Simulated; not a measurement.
# SnPt (P6_3/mmc): a series of runs

Runs on SnPt. Level: PBEsol. Tasks: single point, equation of state.

Program: an electronic-structure code. These are calculated values, not measurements. Logs are shortened: lines on timing, memory, paths and dates and some standing lists are left out, and cuts for length are marked.

### Step 1. The crystal as given

It takes space group P6_3/mmc (No. 194, hexagonal). The conventional cell has a = 4.101 Å, b = 4.101 Å, c = 5.441 Å, α = 90.00°, β = 90.00°, γ = 120.00°. Pt (site symmetry -3m) has 2 Pt at 2.72 Å and 6 Sn at 2.73 Å as nearest neighbours. Sn (site symmetry -6m2) is surrounded by 6 Pt at 2.73 Å.

### Step 2. Single point, PBEsol, 18.63 Å³/atom (volume scaled by 0.94)

Input file input.yaml:

```yaml
crystal:
  lattice:
    - [4.0176744663, 0.0, 0.0]
    - [-2.0088372331, 3.479408152, 0.0]
    - [0.0, 0.0, 5.3294382245]
  atoms:
    - { symbol: Pt, position: [0.0, 0.0, 0.5] }
    - { symbol: Pt, position: [0.0, 0.0, 0.0] }
    - { symbol: Sn, position: [0.6666666667, 0.3333333333, 0.75] }
    - { symbol: Sn, position: [0.3333333333, 0.6666666667, 0.25] }
hamiltonian:
  xc: pbesol
  pseudopotentials: { kind: paw }
kpoints:
  mp_grid: { grid: [8, 8, 5] }
scf:
  occupations: { method: fermi_dirac, width: 0.05 }
output:
  forces: true
  stress: true
  eigenvalues: true
```

Potentials or basis: built-in PAW.

Launch:

```console
$ dft run input.yaml --threads 2 --pin off --max-ram 5632MiB --backend cpu --events-out ev --progress --plain --runs-dir out
```

What it wrote:

```text
Warning: RAYON_NUM_THREADS=2 ignored (pool sized by the plan → 2); use --threads N
Engine: dft, x86_64-unknown-linux-gnu
Pseudopotentials: kind: paw
Pseudopotential: Pt, paw, valence charge 18, recommended cutoff 420 eV (normal), Pt.paw
Pseudopotential: Sn, paw, valence charge 14, recommended cutoff 420 eV (normal), Sn.paw
Functional definition: PBEsol
  exchange = pbesol_x
  correlation = pbesol_c
Crystal: 4 atoms, lattice volume = 74.501 Å³
Basis set: ecut = 420 eV, 1421 PW (Γ), exchange–correlation on 54×54×72 points (8 copies of the dense FFT grid, shifted against one another)
Bands: 39, of which v1, the nominal top of the filled ones, is band 32 counted from 1 (31 counted from 0)
Symmetry: 24 space group operations
Space group: P63/mmc (ITA 194), of the structure as read, at distance tolerance 4.2e-5 Å
k-points: 30 of 320
Non-local potential: Pt, projectors of the file, l = 0: 3, l = 1: 2, l = 2: 2, l = 3: 1
Non-local potential: Sn, projectors of the file, l = 0: 2, l = 1: 2, l = 2: 2, l = 3: 2
PAW form: soft (Blöchl's): semilocal exchange-correlation on the pseudo side does not see the compensation charge
PAW frozen core: Pt, regenerated for the run's functional, and the local potential with it (the file was generated under x = pbe(κ = 0.804, μ = 0.2195149727645171), c = pbe(β = 0.06672455060314922))
PAW frozen core: Sn, regenerated for the run's functional, and the local potential with it (the file was generated under x = pbe(κ = 0.804, μ = 0.2195149727645171), c = pbe(β = 0.06672455060314922))
PAW one-centre angular grid: Pt, 590 points (default); XC on 64 Gauss nodes
PAW one-centre angular grid: Sn, 590 points (default); XC on 64 Gauss nodes
Initial density: superposition of atomic densities (neutral atoms: chi_scale 0, normalization atom), corrected by the library's trained network
Initial wavefunctions: pseudopotential atomic-orbital guess
Functional: x = pbesol(κ = 0.804, μ = 0.12345679012345678), c = pbesol(β = 0.046)
SCF iter   1: F=—  HF=-36669.353308 eV  |F-HF|=—  |Δ(HF+E_count)|=         —  Δρ=5.02e-3  dr2=1.26e-2  ethr=1.77e-3  ⟨swp⟩=6.8  Hψ=4786  notcnv=0  defer=2
preconditioner: auto → Resta (q_TF=auto, 2.660 Å⁻¹)  ε∞=4.4  [insulator: Δε(μ)=0.252 eV  Ē_g=16.188 eV  σ=0.050 eV  W_gap=0.73  n_scr=22 (ndim 8)  ℏωp=29.8 eV  f_vac=0.007  D(μ)=0.77/eV (n_scr^D=2)  ε∞_Penn≈4.4]
SCF iter   2: F=—  HF=-36669.349708 eV  |F-HF|=—  |Δ(HF+E_count)|=   3.60e-3  Δρ=2.26e-3  dr2=2.28e-3  ethr=1.97e-5  ⟨swp⟩=2.2  Hψ=2143  notcnv=0  defer=28
SCF iter   3: F=—  HF=-36669.349165 eV  |F-HF|=—  |Δ(HF+E_count)|=   5.43e-4  Δρ=4.40e-4  dr2=8.53e-5  ethr=3.56e-6  ⟨swp⟩=2.9  Hψ=1983  notcnv=0  defer=6
automatic band count: iteration 3 solves 38 bands in place of 39: the levels show a gap, and the empty bands left out lie too high to hold charge; the band table lists the bands solved (type scf.n_extra_bands for more)
SCF iter   4: F=—  HF=-36669.349129 eV  |F-HF|=—  |Δ(HF+E_count)|=   3.52e-5  Δρ=4.79e-5  dr2=2.23e-6  ethr=1.33e-7  ⟨swp⟩=2.4  Hψ=1755  notcnv=0  defer=6
SCF iter   5: F=—  HF=-36669.349129 eV  |F-HF|=—  |Δ(HF+E_count)|=   4.32e-8  Δρ=1.51e-5  dr2=1.72e-7  ethr=3.49e-9  ⟨swp⟩=2.2  Hψ=1521  notcnv=0  defer=6
SCF iter   6: F=-36669.349129 eV  HF=-36669.349129 eV  |F-HF|=3.40e-9  |Δ(HF+E_count)|=   2.98e-8  Δρ=3.10e-6  dr2=8.56e-9  ethr=1.56e-10  ⟨swp⟩=5.9  Hψ=3950  notcnv=0
SCF 1 converged in 6 iterations: F = -36669.349129 eV  dr2 = 8.56e-9
SCF converged after 6 iterations
Free energy (F): -36669.349129 eV
Harris-Foulkes:  -36669.349129 eV  (|F-HF|=3.40e-9)
Internal energy: -36669.342435 eV  (E = F + TS)
E sigma→0 (E₀):  -36669.345782 eV
Entropy (-TS):   -0.006695 eV (-1.674 meV/atom)
Fermi energy:    17.746921 eV
--- Per-component energies (eV) ---
  E_band       = -460.427951
  E_kinetic    = 1665.515708
  E_local      = -5208.219101  (includes V_loc(G=0)·N_el)
  E_nonlocal   = 346.366863
  E_hartree    = 2423.390020
  E_xc         = -1283.732431
  E_vxc        = -805.366068  (∫ρ·V_xc dr)
  E_paw        = -26771.527205  (= ΣΔE_a)
  E_vpaw       = -1305.508098  (= ΣTr[D̂ρ^β])
  E_aug_tail   = 0.000392  (compensation charges beyond the density's cutoff)
  E_ewald      = -7842.280322
  E_core_change = 1.143642  (= ΣΔE_core)
  E_smearing   = -0.006695  (= −TS)
  E_closure    = 0.000000  (closes the sum)
  Σ components = -36669.349129   (vs F -36669.349129, Δ=0.00e0)
--- Forces (eV/Å), atoms counted from 1 ---
  atom   1  Pt     0.00000000     0.00000000     0.00000000
  atom   2  Pt     0.00000000    -0.00000000     0.00000000
  atom   3  Sn    -0.00000000     0.00000000    -0.00000000
  atom   4  Sn     0.00000000    -0.00000000     0.00000000
  max |Σ_I F_I| component: 5.86e-29 eV/Å
--- Stress (GPa, compression-positive) ---
       12.675102       0.000000       0.000000
       -0.000000      12.675102       0.000000
        0.000000       0.000000      13.650692
  P = ⅓ Tr σ = 13.0003 GPa (130.003 kbar)
--- Band table (eV; the first three rows and the last of 30) ---
  k-point 0: bands = ["-81.2197", "-81.1994", "-35.7280", "-35.4207", "-35.4207", "-35.3817", "-35.3817", "-35.3350", "-3.8938", "-3.8938", "-3.8360", "-3.8360", "-3.8139", "-3.8074", "-3.8074", "-3.7913", "-3.7654", "-3.7654", "5.6602", "11.0228", "11.0828", "11.4681", "11.8667", "11.8667", "13.1284", "13.1284", "14.1955", "14.1955", "15.6281", "15.6281", "19.1352", "19.5534", "19.5534", "21.5213", "22.7394", "23.4004", "23.4004", "24.3127"]
  k-point 1: bands = ["-81.2178", "-81.2013", "-35.6912", "-35.4170", "-35.4170", "-35.3855", "-35.3855", "-35.3733", "-3.8844", "-3.8844", "-3.8365", "-3.8365", "-3.8112", "-3.8075", "-3.8075", "-3.7929", "-3.7747", "-3.7747", "5.9120", "9.3037", "11.7851", "12.0561", "12.0561", "12.7397", "13.2761", "13.2761", "13.9498", "13.9498", "15.1629", "15.1629", "18.4817", "20.1882", "20.1882", "21.6543", "22.0871", "23.2282", "23.2282", "24.6250"]
  k-point 2: bands = ["-81.2127", "-81.2064", "-35.5942", "-35.4728", "-35.4073", "-35.4073", "-35.3952", "-35.3952", "-3.8615", "-3.8615", "-3.8419", "-3.8419", "-3.8058", "-3.8058", "-3.8047", "-3.7977", "-3.7947", "-3.7947", "6.6435", "7.7977", "12.5863", "12.5863", "12.6239", "13.3151", "13.3151", "13.3867", "13.7013", "13.7013", "14.3609", "14.3609", "18.3260", "19.7987", "21.4502", "21.4502", "22.5953", "22.5953", "23.2006", "24.5881"]
  k-point 29: bands = ["-81.2126", "-81.2064", "-35.5936", "-35.4725", "-35.4102", "-35.4092", "-35.3979", "-35.3971", "-3.8650", "-3.8521", "-3.8517", "-3.8216", "-3.8108", "-3.8067", "-3.7954", "-3.7930", "-3.7591", "-3.7585", "9.1385", "9.1963", "11.3393", "11.8999", "12.1696", "12.8928", "13.2969", "13.5447", "13.8038", "14.1888", "14.2553", "14.4789", "15.6765", "16.1145", "16.6538", "17.4508", "23.2855", "23.5803", "25.0850", "25.2405"]
```

Wall time 4.6 s (2 threads of Intel Xeon at 2.50GHz (Skylake/Cascade Lake), shared host); peak memory 0.41 GiB.

What came out:

- Free energy: -36669.3491 eV
- Pressure: 13.0 GPa
- Band gap on the k mesh: none (metal or under the smearing width)

Caveat: the PAW data sets come from PBE, with cores solved anew for the run's functional, which leaves a small shift of forces and pressure.

### Step 3. Single point, PBEsol, 19.02 Å³/atom (volume scaled by 0.96)

Edit input.yaml of step 2 so:

```diff
@@ -2,5 +2,5 @@
   lattice:
-    - [4.0176744663, 0.0, 0.0]
-    - [-2.0088372331, 3.479408152, 0.0]
-    - [0.0, 0.0, 5.3294382245]
+    - [4.0459688807, 0.0, 0.0]
+    - [-2.0229844403, 3.5039118336, 0.0]
+    - [0.0, 0.0, 5.3669707162]
   atoms:
```

Potentials or basis: built-in PAW.

Launch:

```console
$ dft run input.yaml --threads 2 --pin off --max-ram 5632MiB --backend cpu --events-out ev --progress --plain --runs-dir out
```

Run time: 5.1 s. Hardware: 2 threads of Intel Xeon at 2.50GHz (Skylake/Cascade Lake), shared host; peak memory 0.42 GiB.

Results (log left out):

* Free energy: -36669.4562 eV
* Pressure: 8.7 GPa
* Band gap on the k mesh: none (metal or under the smearing width)

Caveat: the PAW data sets come from PBE, with cores solved anew for the run's functional, which leaves a small shift of forces and pressure.

### Step 4. Single point, PBEsol, 19.42 Å³/atom (volume scaled by 0.98)

Edit input.yaml of step 3 so:

```diff
@@ -2,5 +2,5 @@
   lattice:
-    - [4.0459688807, 0.0, 0.0]
-    - [-2.0229844403, 3.5039118336, 0.0]
-    - [0.0, 0.0, 5.3669707162]
+    - [4.0738729961, 0.0, 0.0]
+    - [-2.036936498, 3.5280775064, 0.0]
+    - [0.0, 0.0, 5.403985477]
   atoms:
@@ -21 +21,5 @@
   eigenvalues: true
+  write_density: true
+  write_potential: true
+  elf: true
+  volumetric_format: npy
```

Launch:

```console
$ dft run input.yaml --threads 2 --pin off --max-ram 5632MiB --backend cpu --events-out ev --progress --plain --runs-dir out
```

Wall time 6.3 s (2 threads of Intel Xeon at 2.50GHz (Skylake/Cascade Lake), shared host); peak memory 0.43 GiB.

The run converged. Its results:

```yaml
Free_energy: -36669.5233 eV
Pressure: 4.9 GPa
Band_gap_on_the_k_mesh: none (metal or under the smearing width)
```

Caveat: the PAW data sets come from PBE, with cores solved anew for the run's functional, which leaves a small shift of forces and pressure.

### Step 5. Single point, PBEsol, 19.81 Å³/atom

Edit input.yaml of step 4 so:

```diff
@@ -2,5 +2,5 @@
   lattice:
-    - [4.0738729961, 0.0, 0.0]
-    - [-2.036936498, 3.5280775064, 0.0]
-    - [0.0, 0.0, 5.403985477]
+    - [4.1014, 0.0, 0.0]
+    - [-2.0507, 3.5519165911, 0.0]
+    - [0.0, 0.0, 5.4405]
   atoms:
@@ -21,5 +21 @@
   eigenvalues: true
-  write_density: true
-  write_potential: true
-  elf: true
-  volumetric_format: npy
```

Launch:

```console
$ dft run input.yaml --threads 2 --pin off --max-ram 5632MiB --backend cpu --events-out ev --progress --plain --runs-dir out
```

It took 4.9 s on 2 threads of Intel Xeon at 2.50GHz (Skylake/Cascade Lake), shared host; peak memory 0.42 GiB.

Results (log left out):

```yaml
Free_energy: -36669.5551 eV
Pressure: 1.6 GPa
Band_gap_on_the_k_mesh: none (metal or under the smearing width)
```

Caveat: the PAW data sets come from PBE, with cores solved anew for the run's functional, which leaves a small shift of forces and pressure.

### Step 6. Single point, PBEsol, 20.21 Å³/atom (volume scaled by 1.02)

Edit input.yaml of step 5 so:

```diff
@@ -2,5 +2,5 @@
   lattice:
-    - [4.1014, 0.0, 0.0]
-    - [-2.0507, 3.5519165911, 0.0]
-    - [0.0, 0.0, 5.4405]
+    - [4.128562381, 0.0, 0.0]
+    - [-2.0642811905, 3.5754399031, 0.0]
+    - [0.0, 0.0, 5.4765308514]
   atoms:
@@ -21 +21,5 @@
   eigenvalues: true
+  write_density: true
+  write_potential: true
+  elf: true
+  volumetric_format: npy
```

Potentials or basis: built-in PAW.

Launch:

```console
$ dft run input.yaml --threads 2 --pin off --max-ram 5632MiB --backend cpu --events-out ev --progress --plain --runs-dir out
```

Run time: 7.5 s. Hardware: 2 threads of Intel Xeon at 2.50GHz (Skylake/Cascade Lake), shared host; peak memory 0.43 GiB.

Results (log left out):

```
Free energy            : -36669.5557 eV
Pressure               : -1.4 GPa
Band gap on the k mesh : none (metal or under the smearing width)
```

Caveat: the PAW data sets come from PBE, with cores solved anew for the run's functional, which leaves a small shift of forces and pressure.

### Step 7. Single point, PBEsol, 20.61 Å³/atom (volume scaled by 1.04)

Edit input.yaml of step 6 so:

```diff
@@ -2,5 +2,5 @@
   lattice:
-    - [4.128562381, 0.0, 0.0]
-    - [-2.0642811905, 3.5754399031, 0.0]
-    - [0.0, 0.0, 5.4765308514]
+    - [4.1553719788, 0.0, 0.0]
+    - [-2.0776859894, 3.5986576959, 0.0]
+    - [0.0, 0.0, 5.5120937365]
   atoms:
@@ -21,5 +21 @@
   eigenvalues: true
-  write_density: true
-  write_potential: true
-  elf: true
-  volumetric_format: npy
```

Launch:

```console
$ dft run input.yaml --threads 2 --pin off --max-ram 5632MiB --backend cpu --events-out ev --progress --plain --runs-dir out
```

Wall time 5.3 s (2 threads of Intel Xeon at 2.50GHz (Skylake/Cascade Lake), shared host); peak memory 0.43 GiB.

Results (log left out):

```yaml
Free_energy: -36669.5289 eV
Pressure: -4.0 GPa
Band_gap_on_the_k_mesh: none (metal or under the smearing width)
```

Caveat: the PAW data sets come from PBE, with cores solved anew for the run's functional, which leaves a small shift of forces and pressure.

### Step 8. Single point, PBEsol, 21.00 Å³/atom (volume scaled by 1.06)

Edit input.yaml of step 7 so:

```diff
@@ -2,5 +2,5 @@
   lattice:
-    - [4.1553719788, 0.0, 0.0]
-    - [-2.0776859894, 3.5986576959, 0.0]
-    - [0.0, 0.0, 5.5120937365]
+    - [4.1818400299, 0.0, 0.0]
+    - [-2.0909200149, 3.6215797005, 0.0]
+    - [0.0, 0.0, 5.5472035604]
   atoms:
```

Launch:

```console
$ dft run input.yaml --threads 2 --pin off --max-ram 5632MiB --backend cpu --events-out ev --progress --plain --runs-dir out
```

It took 5 s on 2 threads of Intel Xeon at 2.50GHz (Skylake/Cascade Lake), shared host; peak memory 0.43 GiB.

It converged, with:

- Free energy: -36669.4777 eV
- Pressure: -6.3 GPa
- Band gap on the k mesh: none (metal or under the smearing width)

Caveat: the PAW data sets come from PBE, with cores solved anew for the run's functional, which leaves a small shift of forces and pressure.

### Step 9. Equation of state, PBEsol

Potentials or basis: built-in PAW.

No new run: the results of the series are fitted here.

What came out:

```
Equilibrium volume                        : 20.02 Å³/atom
Bulk modulus at fixed shape and positions : 149 GPa
Pressure derivative of the bulk modulus   : 5.3
```

Energy against volume, from the lowest point:
```
volume (Å³/atom)  energy (meV/atom)
          18.625              51.65
          19.022              24.89
          19.418               8.12
          19.814               0.16
          20.210               0.00
          20.607               6.72
          21.003              19.51
```

Caveat: the cell was scaled at fixed shape and fractional positions, which overstates the stiffness of a crystal with free parameters, most of all of layers and chains. Spin-orbit coupling is left out, which matters for the levels of Pt.
